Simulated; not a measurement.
Structure: a 6-atom cell of BiF₅ started from a crystallographic database, at its r2SCAN+rVV10 minimum. It is tetragonal, I4/m (No. 87); conventional cell a = 6.287 Å, c = 4.259 Å, 14.03 Å³ an atom. Bi is surrounded by 6 F at 1.97–2.13 Å; F is surrounded by 1 Bi at 1.97 Å; F is surrounded by 2 Bi at 2.13 Å.

```
Bi F
1.0
    -3.14367    3.14367    2.12971
     3.14367   -3.14367    2.12971
     3.14367    3.14367   -2.12971
Bi F
1 5
Direct
  0.00000 0.00000 0.00000
  0.10199 0.29551 0.39751
  0.29551 0.89801 0.19352
  0.89801 0.70449 0.60249
  0.70449 0.10199 0.80648
  0.50000 0.50000 0.00000
```

4 runs of a PAW code on this cell differ in the functional (and in the settings that go with it). Levels are in eV from each run's valence top; v1 is the last filled band, c1 the first empty one.

Run A, mean stress -1.2 GPa (compression positive):
```
point     v4     v3     v2     v1    c1     c2
    Γ  -0.54  -0.30  -0.30  -0.29  2.08  10.22
    X  -0.66  -0.46  -0.20   0.00  2.74   9.23
    M  -0.58  -0.37  -0.37  -0.10  2.78  10.05
    Z  -0.34  -0.28  -0.28  -0.18  3.17   8.93
    P  -0.49  -0.24  -0.24  -0.09  3.88   7.43
    N  -0.38  -0.37  -0.21  -0.09  3.83   7.40
```

Run B, mean stress +0.1 GPa (compression positive):
```
point     v4     v3     v2     v1    c1     c2
    Γ  -0.36  -0.34  -0.33  -0.33  4.88  13.73
    X  -0.55  -0.33  -0.28   0.00  5.58  12.61
    M  -0.46  -0.46  -0.32  -0.19  5.65  13.51
    Z  -0.41  -0.37  -0.37  -0.27  6.14  12.27
    P  -0.32  -0.32  -0.18  -0.13  6.95  10.61
    N  -0.43  -0.34  -0.31  -0.06  6.88  10.58
```

Run C, mean stress -8.6 GPa (compression positive):
```
point     v4     v3     v2     v1     c1     c2
    Γ  -1.53  -1.34  -1.34  -0.24  12.77  22.78
    X  -1.72  -1.55  -1.45  -0.02  13.60  21.11
    M  -1.74  -1.74  -1.48  -0.33  13.76  22.30
    Z  -1.63  -1.63  -1.57  -0.34  14.45  21.03
    P  -1.52  -1.52  -1.43   0.00  15.48  19.11
    N  -1.60  -1.55  -1.54  -0.09  15.39  19.07
```

Run D, mean stress +6.8 GPa (compression positive):
```
point     v4     v3     v2     v1    c1     c2
    Γ  -0.52  -0.29  -0.29  -0.28  2.23  10.51
    X  -0.64  -0.45  -0.20   0.00  2.87   9.53
    M  -0.56  -0.36  -0.36  -0.10  2.91  10.34
    Z  -0.34  -0.27  -0.27  -0.17  3.32   9.19
    P  -0.47  -0.24  -0.24  -0.08  4.02   7.68
    N  -0.37  -0.37  -0.21  -0.09  3.97   7.65
```

Problem. Match the runs to LDA, PBE, PBE0, Hartree-Fock.

Solution. A is LDA, B is PBE0, C is Hartree-Fock, D is PBE. In order of the gap: LDA 2.08, PBE 2.23, PBE0 4.88, Hartree-Fock 12.77 eV.

No spin polarisation and no zero-point or thermal motion.

Spin-orbit coupling is left out; in compounds of Pb, Bi, Tl or Hg it can lower a gap by up to about 1 eV, split its edges or invert the bands.

The program warns that its thresholds are loose for a hybrid's stress.

The meshes of the hybrids are coarse, so their gaps aren't converged to the digits shown.

Time and hardware: 6 timed runs behind this (inputs of 6 atoms) needed 5 to 54 s of wall time each (median 22 s), on 2 threads of AMD EPYC 7R13 (Zen 3), plus one NVIDIA H100 GPU for 2 of the runs. For example: LDA single point, 5 s on 2 threads; PBE band structure, 6.1 s on 2 threads; PBE0 single point, 21 s on one NVIDIA H100 GPU, with 2 threads; r2SCAN+rVV10 relaxation, 54 s on 2 threads. Launch command of the longest: `dft run input.yaml --threads 2 --pin off --max-ram 20275MiB --backend cpu --events-out ev --progress --plain --runs-dir out`. This isn't a like-for-like benchmark. The hosts were shared, so the times are rough. The program was a development build.
